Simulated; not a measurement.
## BaBiClO₂: stationary points along a deformation path

Method: DFT PBE, scalar-relativistic, plane waves, PAW. The runs took a 420 eV cutoff, a Γ-centred 10×10×10 mesh and Gaussian smearing (0.05 eV). Spin–orbit coupling is left out, which can shift energies with elements as heavy as these. No spin polarisation. Energies are free energies at this smearing, counted from the undisturbed cell; pressure is positive in compression.

Zero of the scan (relaxed at this level; it needn't be the usual structure):

```xyz
5
Lattice="-2.0398 2.0398 6.8893 2.0398 -2.0398 6.8893 2.0398 2.0398 -6.8893" Properties=species:S:1:pos:R:3 pbc="T T T"
Ba    0.0000    0.0000   11.8694
Bi    0.0000    0.0000    2.3891
Cl    0.0000    0.0000    6.6157
O     0.0000    2.0398    3.3416
O     2.0398    0.0000    3.3416
```

At fixed volume and fractional coordinates, lengths along (0.000, 0.000, 1.000) are scaled against those across it; ρ is that ratio over its starting value. V = 22.931 Å³/atom. Δσ is the stress along the axis less the mean stress across it (compression positive).

| ρ | ΔE (meV/atom) | Δσ (GPa) | space group |
| --- | --- | --- | --- |
| 0.800 | 108.1 | 9.71 | I4mm |
| 0.850 | 58.7 | 7.33 | I4mm |
| 0.920 | 15.9 | 3.93 | I4mm |
| 0.960 | 3.9 | 1.98 | I4mm |
| 1.000 | 0.0 | 0.01 | I4mm |
| 1.050 | 5.6 | -2.47 | I4mm |
| 1.100 | 22.2 | -5.02 | I4mm |
| 1.200 | 85.7 | -10.46 | I4mm |
| 1.300 | 188.1 | -16.54 | I4mm |

Question: How does the stress give the slope of the energy, and where is the energy stationary?

Answer: Along the path d ln(length) is 2/3 d ln ρ on the axis and −1/3 d ln ρ across it, so dE/d ln ρ = −(2/3) V Δσ: the energy falls with ρ where Δσ is positive. Δσ vanishes or changes sign at ρ = 1.000 (I4mm), a minimum at 0.0 meV/atom. Pairs of stationary points between two samples would go unseen, and could change a minimum read from distant neighbours into a maximum.

Question: Integrate that slope from ρ = 1 to 1.200 by the trapezoid rule.

Answer: With V/N in Å³ and 1 eV/Å³ = 160.2 GPa the slopes at ρ = 1.000, 1.050, 1.100, 1.200 are -1, 236, 479, 998 meV/atom per unit of ln ρ. The steps add 5.7 + 16.6 + 64.2 = 86.6 meV/atom, against 85.7 from the energies; the trapezoid rule misses the curvature of the slope within each step.

Forces appear on the atoms along this scan, and letting them relax would lower the energy and soften the response.

Cost: 9 runs of about 5.1 core-minutes in all, on Arm Neoverse V1 (shared hosts).